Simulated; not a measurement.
# Moving the pressure in PtNi

The cell as given:

It takes space group R-3m (No. 166, trigonal). The conventional cell has a = 2.707 Å, b = 2.707 Å, c = 12.689 Å, α = 90.00°, β = 90.00°, γ = 120.00°. Pt (site symmetry -3m) has 6 Ni at 2.63 Å and 6 Pt at 2.71 Å as nearest neighbours. Around Ni (site symmetry -3m) lie 6 Pt at 2.63 Å and 6 Ni at 2.71 Å.

The cell comes from a database or a generator and needn't be the stable form of this composition.

Kept alike: task relaxation of cell and atoms; functional PBEsol; k mesh 11 × 11 × 11; occupations fermi-dirac, width 0.05 eV; collinear spin, ferromagnetic start. Program: an electronic-structure code, all-electron LAPW, scalar-relativistic. The mesh is that of the run's cell of 2 atoms. No spin-orbit coupling.

| run | volume (Å³/atom) | largest site moment (μB) |
| --- | --- | --- |
| A | 11.842 | 0.71 |
| B | 12.769 | 0.79 |
| C | 12.168 | 0.75 |
| D | 13.013 | 0.81 |
| E | 12.550 | 0.78 |

The relaxations keep at least the cell's symmetry (R-3m). For a metal such a mesh leaves the last digits unconverged. The runs follow the start's structure, whether or not it is the stable one at these pressures. P is the pressure aimed at, which the runs meet within some hundredths to tenths of a GPa. The runs hold the magnetic state that their start led to, which needn't be the lowest. Site moments count inside each atom's sphere or projector.

Problem. The runs differ in the pressure alone: 0; 5; 10; 20; 30 GPa. Which run is which?

Solution. Run A is 30 GPa; run B is 5 GPa; run C is 20 GPa; run D is 0 GPa; run E is 10 GPa. The volume falls from 13.013 to 11.842 Å³/atom between 0 and 30 GPa. The volume falls ever more slowly, since the solid stiffens under load. At the pressures aimed at, which the runs meet within some tenths of a GPa, the step from 0 to 5 GPa gives a mean bulk modulus near 264 GPa, the last step 368 GPa. The largest site moment falls from 0.81 to 0.71 μB between 0 and 30 GPa.

Run times: 5 timed runs behind this (PBEsol cell relaxation; inputs of 2 atoms) took 9.9 to 10 min of wall time each (median 10 min), on 2 threads of Intel Xeon at 2.5 GHz (Skylake/Cascade Lake). Launch command: `dft run input.yaml --threads 2 --pin off --max-ram 6144MiB --backend cpu --events-out ev --progress --plain --runs-dir out`. The hosts were shared, and the program was a development build.
